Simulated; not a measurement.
FeSb2:

```xyz
6
Lattice="5.8230 0.0000 0.0000 0.0000 6.5230 0.0000 0.0000 0.0000 3.1940" Properties=species:S:1:pos:R:3 pbc="T T T"
Sb    1.8156    0.9374    1.5970
Sb    4.0074    5.5856    1.5970
Sb    4.7271    2.3241    0.0000
Sb    1.0959    4.1989    0.0000
Fe    2.9115    3.2615    1.5970
Fe    0.0000    0.0000    0.0000
```

Alike in all runs: program unnamed; functional PBEsol; potentials or basis built-in PAW; cutoff 420 eV (not typed: the program's choice for these potentials); k mesh 4 × 4 × 7; occupations fermi-dirac, width 0.05 eV.

Starts and where they ended:

```tsv
start	free energy over the lowest (meV/atom)	net moment (μB)	site or absolute moments (μB)	gap
collinear spin, program default start; fixed moment 0	0.0	0.00	-	-
collinear spin, ferromagnetic start of up to 1.5 μB; fixed moment 3	47.0	3.00	Sb -0.02; Fe +1.61	-
collinear spin, ferromagnetic start of up to 4.5 μB; fixed moment 9	801.3	9.00	Sb +0.23; Fe +3.17	-
collinear spin, ferromagnetic start of up to 3 μB; fixed moment 6	304.2	6.00	Sb +0.07; Fe +2.55	-
collinear spin, ferromagnetic start of up to 3.75 μB; fixed moment 7.5	513.9	7.50	Sb +0.14; Fe +2.90	-
collinear spin, ferromagnetic start of up to 0.75 μB; fixed moment 1.5	5.1	1.50	Sb -0.03; Fe +0.91	-
collinear spin, ferromagnetic start of up to 6 μB; fixed moment 12	1650.0	12.00	Sb +0.42; Fe +3.57	-
collinear spin, ferromagnetic start of up to 2.25 μB; fixed moment 4.5	150.0	4.50	Sb +0.02; Fe +2.13	-
```

All polarised runs hold their moment fixed, so the table maps the energy against it. A still lower state may exist.

Caveats: the total moment is fixed, so each spin has its own Fermi level.

Cost: 8 timed runs behind this (PBEsol single point; inputs of 6 atoms) needed 12 to 34 s of wall time each (median 25 s), on 2 threads of Arm Neoverse V1. Launch command: `dft run input.yaml --threads 2 --pin off --max-ram 5632MiB --backend cpu --events-out ev --progress --plain --runs-dir out`. The hosts were shared, so the times are rough. The program was a development build.
